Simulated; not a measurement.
Runs of the program on BaP2Rh2. The structure is tetragonal, space group I4/mmm (No. 139). Conventional cell: a = 3.950 Å, b = 3.950 Å, c = 12.791 Å, α = 90.00°, β = 90.00°, γ = 90.00°. Ba (site symmetry 4/mmm) has 8 P at 3.40 Å and 8 Rh at 3.76 Å as nearest neighbours. Around Rh (site symmetry -4m2) lie 4 P at 2.35 Å. P (site symmetry 4mm) has 4 Rh at 2.35 Å as nearest neighbours. The cell is a database's computed one.

```tsv
task	level	spin	cell	k mesh	points for each segment of the path	gap on the mesh (eV)	pressure (GPa)	relaxed volume (Å³/atom)	largest force (eV/Å)
relaxation of cell and atoms	LDA	off	relaxed	9 × 9 × 9	-	-	0.0	18.74	-
band structure	PBEsol	off	as given	9 × 9 × 9	14	none	(b)	-	0.09
band structure	LDA	SOC, no magnetisation	as given	7 × 7 × 7	14	none	-6.0	-	0.13
relaxation of cell and atoms	PBEsol	off	relaxed	9 × 9 × 9	-	none	0.0	(c)	-
band structure	PBE	SOC, no magnetisation	as given	7 × 7 × 7	14	none	(a)	-	0.37
band structure	LDA	off	as given	9 × 9 × 9	14	none	-6.0	-	0.12
```

Alike in all rows: potentials or basis built-in PAW; cutoff (eV) 420; smearing fermi-dirac 0.05 eV.

Q: Fill in the values left out.

A: (a) 1.4; (b) -3.3; (c) 19.16.

Caveats: the PAW data sets come from PBE, with cores solved anew for the run's functional, which leaves a small shift of forces and pressure (some runs); the plane-wave basis is chosen anew once the cell has moved, so the energies of steps on either side of that aren't comparable (some runs); spin-orbit coupling is left out, which moves the levels of the heavy elements (some runs).

A k mesh can miss the band edges, and rows without SOC leave out spin-orbit coupling on Ba, Rh.

A gap of «none» marks a metal or a gap under the smearing width.

Wall times with 5 atoms in the input: PBEsol band structure, 13 s; LDA band structure, 13 s; PBEsol cell relaxation, 27 s; LDA cell relaxation, 28 s; LDA band structure with spin-orbit coupling, 1.8 min; PBE band structure with spin-orbit coupling, 1.9 min. They ran on 2 threads of Intel Xeon Platinum 8488C (Sapphire Rapids). Launch command: `dft run input.yaml --threads 2 --pin off --max-ram 5632MiB --backend cpu --events-out ev --progress --plain --runs-dir out`. This isn't a like-for-like benchmark. The hosts were shared, and the program was a development build.
